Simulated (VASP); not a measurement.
# Al2O3 (P-3m1) in VASP: notebook, part 2 of 2

VASP 6.6.1.

## Step 4: Relaxation of cell and atoms, SCAN

Contents of INCAR:

```
SYSTEM = Al2O3
PREC = Accurate
ENCUT = 600
EDIFF = 1E-7
ISMEAR = 0
SIGMA = 0.05
LREAL = .False.
LASPH = .True.
NELM = 60
ALGO = Normal
ISIF = 3
LWAVE = .False.
LCHARG = .False.
METAGGA = SCAN
LMIXTAU = .True.
IBRION = 2
NSW = 40
EDIFFG = -0.02
```

Contents of KPOINTS:

```
Automatic mesh
0
Gamma
  10 10 4
  0 0 0
```

Contents of POSCAR:

```
Al2O3
1.0
    3.0174825440      0.0000000000      0.0000000000
   -1.5087412720      2.6132165386      0.0000000000
    0.0000000000      0.0000000000      7.5746360022
Al O
2 3
Direct
    0.0000000000      0.0000000000      0.7220490000
    0.0000000000      0.0000000000      0.2779510000
    0.0000000000      0.0000000000      0.5000000000
    0.6666666667      0.3333333333      0.8005460000
    0.3333333333      0.6666666667      0.1994540000
```

Command:

```sh
cat potpaw_PBE.64/Al/POTCAR potpaw_PBE.64/O/POTCAR > POTCAR
mpirun -np 1 vasp_std > vasp.out
```

It took 8.6 min on 1 thread of Intel Xeon 6975P-C (Granite Rapids), shared host; peak memory 0.22 GiB.

The run converged. Its results:

```yaml
Free_energy: -49.5606 eV
Relaxed_volume: 11.51 Å³/atom
Relaxed_cell: a = 2.979 Å, b = 2.979 Å, c = 7.488 Å, α = 90.00°, β = 90.00°, γ = 120.00°
Space_group_after_relaxing_to_0.05_Å: P-3m1 (No. 164)
Energy_gained_by_relaxing: 10.3 meV/atom
Ionic_steps: 7
Pressure_after_relaxing: 0.0 GPa
Largest_force_after_relaxing: 0.018 eV/Å
Band_gap_on_the_k_mesh: 3.09 eV, direct
```

Forces in eV/Å, atoms in the order of the input:
```
Al   0.000  0.000  0.006
Al   0.000  0.000 -0.006
O    0.000  0.000  0.000
O    0.000  0.000  0.018
O    0.000  0.000 -0.018
```

Stress tensor (GPa, compression positive):
```
 0.01  0.00  0.00
 0.00  0.01  0.00
 0.00  0.00 -0.07
```

The path:
```
step  energy change (eV)  largest force (eV/Å)  pressure (GPa)  volume (Å³)
   1              0.0000                0.4733           -6.63        59.73
   2              0.0082                0.6492            8.08        55.55
   3             -0.0500                0.2473           -0.07        57.66
   4             -0.0443                0.5439            0.00        57.45
   5             -0.0514                0.0242           -0.07        57.60
   6             -0.0514                0.0257           -0.07        57.60
   7             -0.0514                0.0181           -0.01        57.56
```

Final structure:
```
CELL_PARAMETERS angstrom
2.97938 0.00000 0.00000
-1.48969 2.58022 0.00000
0.00000 0.00000 7.48799
ATOMIC_POSITIONS crystal
Al 0.00000 0.00000 0.72224
Al 0.00000 0.00000 0.27776
O 0.00000 0.00000 0.50000
O 0.66667 0.33333 0.79911
O 0.33333 0.66667 0.20089
```

Levels at points of the mesh, in eV from the valence-band top:
```tsv
k point	band 8	band 9	band 10	band 11	band 12	band 13	band 14	band 15	band 16
(0.00, 0.00, 0.00)	-4.03	-4.03	-2.54	0.00	0.00	3.09	5.26	8.20	11.51
(0.50, 0.00, 0.00)	-4.61	-3.71	-3.38	-1.91	-0.52	5.28	7.07	9.03	10.06
(0.00, 0.00, 0.50)	-4.02	-3.92	-3.31	0.00	0.00	4.00	4.27	9.16	9.57
(0.50, 0.00, 0.50)	-4.58	-3.62	-3.61	-1.84	-0.52	5.84	6.30	9.20	9.42
```

Caveat: the PAW data sets were made with another functional, which shifts forces and pressure a little. SCAN opens gaps a little over a GGA but as a rule still falls short of measured ones.

## Step 5: Relaxation of cell and atoms, r2SCAN+rVV10

Contents of INCAR:

```
PREC = Accurate
ENCUT = 600
EDIFF = 1E-6
ISMEAR = 0
SIGMA = 0.05
LREAL = False
LASPH = True
NELM = 80
ALGO = Normal
ISIF = 3
LWAVE = False
LCHARG = False
METAGGA = R2SCAN
LMIXTAU = True
LUSE_VDW = True
IVDW_NL = 2
BPARAM = 11.95
CPARAM = 0.0093
IBRION = 2
NSW = 60
EDIFFG = -0.02
```

Contents of KPOINTS:

```
Automatic mesh
0
Gamma
  10 10 4
```

POSCAR is that of step 4.

Command:

```sh
cat potpaw_PBE.64/Al/POTCAR potpaw_PBE.64/O/POTCAR > POTCAR
mpirun -np 1 vasp_std > vasp.out
```

Run time: 31 min. Hardware: 1 thread of Intel Xeon 6975P-C (Granite Rapids), shared host; peak memory 0.37 GiB.

Results (log left out):

| Property | Result |
| --- | --- |
| Free energy | -45.9267 eV |
| Relaxed volume | 11.22 Å³/atom |
| Relaxed cell | a = 2.979 Å, b = 2.979 Å, c = 7.304 Å, α = 90.00°, β = 90.00°, γ = 120.00° |
| Space group after relaxing (to 0.05 Å) | P-3m1 (No. 164) |
| Energy gained by relaxing | 11.0 meV/atom |
| Ionic steps | 19 |
| Pressure after relaxing | 0.0 GPa |
| Band gap on the k mesh | 3.09 eV, direct |

Forces in eV/Å, atoms in the order of the input:
```
Al   0.000  0.000  0.000
Al   0.000  0.000  0.000
O    0.000  0.000  0.000
O    0.000  0.000  0.003
O    0.000  0.000 -0.003
```

Step by step:
```
step  energy change (eV)  largest force (eV/Å)  pressure (GPa)  volume (Å³)
   1              0.0000                0.3948           -6.50        59.73
   2              0.0066                0.6406            7.68        55.63
   3             -0.0469                0.2551           -0.13        57.69
   4             -0.0421                0.5037           -0.06        57.44
   5             -0.0484                0.0747           -0.13        57.61
   6             -0.0488                0.0568           -0.07        57.54
   7             -0.0495                0.0666            0.11        57.31
   8             -0.0499                0.0632            0.07        57.28
   9             -0.0508                0.0528           -0.08        57.21
  10             -0.0523                0.0329           -0.36        57.07
  11             -0.0538                0.0223           -0.89        56.78
  12             -0.0542                0.0126           -0.73        56.68
  13             -0.0548                0.0084           -0.39        56.46
  14             -0.0548                0.0490            0.32        56.03
  15             -0.0550                0.0302           -0.02        56.23
  16             -0.0551                0.0320            0.00        56.19
  17             -0.0551                0.0393            0.02        56.15
  18             -0.0552                0.0204            0.03        56.13
  19             -0.0552                0.0028            0.03        56.12
```

Final structure:
```
CELL_PARAMETERS angstrom
2.97852 0.00000 0.00000
-1.48926 2.57948 0.00000
0.00000 0.00000 7.30395
ATOMIC_POSITIONS crystal
Al 0.00000 0.00000 0.72807
Al 0.00000 0.00000 0.27193
O 0.00000 0.00000 0.50000
O 0.66667 0.33333 0.80752
O 0.33333 0.66667 0.19248
```

Levels at points of the mesh, in eV from the valence-band top:
```tsv
k point	band 8	band 9	band 10	band 11	band 12	band 13	band 14	band 15	band 16
(0.00, 0.00, 0.00)	-4.00	-4.00	-2.44	0.00	0.00	3.09	5.36	8.32	12.11
(0.50, 0.00, 0.00)	-4.58	-3.73	-3.35	-1.94	-0.53	5.18	7.12	9.07	10.17
(0.00, 0.00, 0.50)	-4.00	-3.81	-3.39	0.00	0.00	4.04	4.37	9.18	9.91
(0.50, 0.00, 0.50)	-4.59	-3.68	-3.59	-1.85	-0.52	5.86	6.20	9.24	9.54
```

Caveat: the PAW data sets were made with another functional, which shifts forces and pressure a little. r2SCAN opens gaps a little over a GGA but as a rule still falls short of measured ones.

## Step 6: Relaxation of the atoms, r2SCAN (atoms moved at random, drawn with an rms of 0.1 Å)

Contents of run.py:

```python
from ase.calculators.vasp import Vasp
from ase.io import read
from ase.optimize import BFGS

atoms = read('POSCAR')
calc = Vasp(
    directory='calc',
    xc='r2scan',
    pp='PBE',
    setups='recommended',
    prec='Accurate',
    encut=520,
    ediff=1e-07,
    ismear=0,
    sigma=0.05,
    lreal=False,
    lasph=True,
    nelm=60,
    algo='Normal',
    isif=2,
    lwave=True,
    lcharg=False,
    lmixtau=True,
    kpts=[7, 7, 3],
    gamma=True,
)
atoms.calc = calc
opt = BFGS(atoms, trajectory='relax.traj')
converged = opt.run(fmax=0.01, steps=40)
print('converged:', converged)

print('energy (eV):', atoms.get_potential_energy())
print('free energy (eV):', atoms.get_potential_energy(force_consistent=True))
print('forces (eV/A):')
print(atoms.get_forces())
print('stress (eV/A^3, Voigt):', atoms.get_stress())
print('Fermi level (eV):', calc.get_fermi_level())
print('cell (A, degrees):', atoms.cell.cellpar())
print('volume (A^3):', atoms.get_volume())
print('scaled positions:')
print(atoms.get_scaled_positions())
```

Contents of POSCAR:

```
Al2O3
1.0
    3.0174825440      0.0000000000      0.0000000000
   -1.5087412720      2.6132165386      0.0000000000
    0.0000000000      0.0000000000      7.5746360022
Al O
2 3
Direct
   -0.0076770000      0.0038200000      0.7254680000
    0.0011750000     -0.0199230000      0.2718690000
   -0.0398290000     -0.0328420000      0.4843590000
    0.6730460000      0.3512460000      0.8056670000
    0.3532450000      0.6769490000      0.1995260000
```

Potentials or basis: VASP PAW PBE potentials, release 64 (Al, O).

Command:

```sh
python run.py
```

Wall time 29 min (1 thread of Intel Xeon 6975P-C (Granite Rapids), shared host); peak memory 0.2 GiB.

Results (log left out):

* Free energy: -46.6329 eV
* Energy gained by relaxing: 95.4 meV/atom
* Ionic steps: 18
* Pressure after relaxing: -3.0 GPa
* Largest force after relaxing: 0.009 eV/Å
* Band gap on the k mesh: 2.99 eV, direct

Forces on the atoms (eV/Å):
```
Al   0.004 -0.003 -0.003
Al  -0.005  0.007  0.000
O    0.000 -0.004 -0.001
O    0.006 -0.002  0.002
O   -0.005  0.003  0.002
```

Stress tensor (GPa, compression positive):
```
-4.45  0.13  0.10
 0.13 -4.26 -0.08
 0.10 -0.08 -0.18
```

The path:
```
step  energy change (eV)  largest force (eV/Å)  pressure (GPa)
   1              0.0000                5.6823           -5.79
   2             -0.3565                1.6077           -7.54
   3             -0.4109                0.9369           -6.71
   4             -0.4494                0.6264           -5.38
   5             -0.4607                0.3881           -4.63
   6             -0.4682                0.2753           -3.88
   7             -0.4712                0.1965           -3.43
   8             -0.4728                0.1212           -3.06
   9             -0.4734                0.0876           -2.89
  10             -0.4738                0.0763           -2.81
  11             -0.4742                0.0869           -2.76
  12             -0.4747                0.1043           -2.74
  13             -0.4754                0.1004           -2.76
  14             -0.4761                0.1220           -2.83
  15             -0.4768                0.0971           -2.93
  16             -0.4772                0.0522           -2.98
  17             -0.4772                0.0172           -2.97
  18             -0.4772                0.0088           -2.96
```

Final structure:
```
Al O
1.0
     3.01748    0.00000    0.00000
    -1.50874    2.61322    0.00000
     0.00000    0.00000    7.57464
Al O
2 3
Direct
  0.99288 0.00029 0.71758
  0.99880 0.99055 0.27725
  0.99654 0.99741 0.49741
  0.65966 0.33348 0.79232
  0.33208 0.65752 0.20233
```

Levels at points of the mesh, in eV from the valence-band top:
| k point | band 8 | band 9 | band 10 | band 11 | band 12 | band 13 | band 14 | band 15 | band 16 |
| --- | --- | --- | --- | --- | --- | --- | --- | --- | --- |
| (0.00, 0.00, 0.00) | -3.93 | -3.93 | -2.45 | -0.01 | 0.00 | 2.99 | 5.07 | 8.11 | 11.28 |

Caveat: the PAW data sets were made with another functional, which shifts forces and pressure a little; an odd mesh through Γ misses points on the zone boundary, where band edges often lie.

## Step 7: For comparison

An earlier run on the cell as given: functional PBE; potentials or basis VASP PAW PBE potentials, release 64 (Al, O); cutoff 520 eV; k mesh 10 × 10 × 4; occupations fermi-dirac, width 0.05 eV; no spin polarisation.

* Pressure: -0.5 GPa
* Largest force: 0.091 eV/Å
* Band gap on the k mesh: 2.29 eV, direct

## Step 8: Summary

| task | level | cell | k mesh | cutoff (eV) | smearing | optimiser | gap on the mesh (eV) | pressure (GPa) | relaxed volume (Å³/atom) | largest force (eV/Å) |
| --- | --- | --- | --- | --- | --- | --- | --- | --- | --- | --- |
| electron localisation function | PBE | as given | 10 × 10 × 4 | 520 | gaussian 0.02 eV | - | 2.29 | -0.5 | - | 0.09 |
| relaxation of cell and atoms | r2SCAN | relaxed | 10 × 10 × 4 | 600 | gaussian 0.05 eV | - | 3.12 | 0.0 | 11.57 | - |
| relaxation of cell and atoms | SCAN | relaxed | 10 × 10 × 4 | 600 | gaussian 0.05 eV | - | 3.09 | 0.0 | 11.51 | 0.02 |
| relaxation of cell and atoms | r2SCAN+rVV10 | relaxed | 10 × 10 × 4 | 600 | gaussian 0.05 eV | - | 3.09 | 0.0 | 11.22 | - |
| relaxation of the atoms | r2SCAN | atoms relaxed from: atoms moved at random, drawn with an rms of 0.1 Å | 7 × 7 × 3 | 520 | gaussian 0.05 eV | BFGS | 2.99 | -3.0 | - | 0.01 |
| single point | PBE | as given | 10 × 10 × 4 | 520 | fermi-dirac 0.05 eV | - | 2.29 | -0.5 | - | 0.09 |

Alike in all rows: potentials or basis VASP PAW PBE potentials, release 64 (Al, O); no spin polarisation.

Caveats: the PAW data sets were made with another functional, which shifts forces and pressure a little (some runs); an odd mesh through Γ misses points on the zone boundary, where band edges often lie (some runs).

Absolute energies hang on the potentials; compare differences alone.
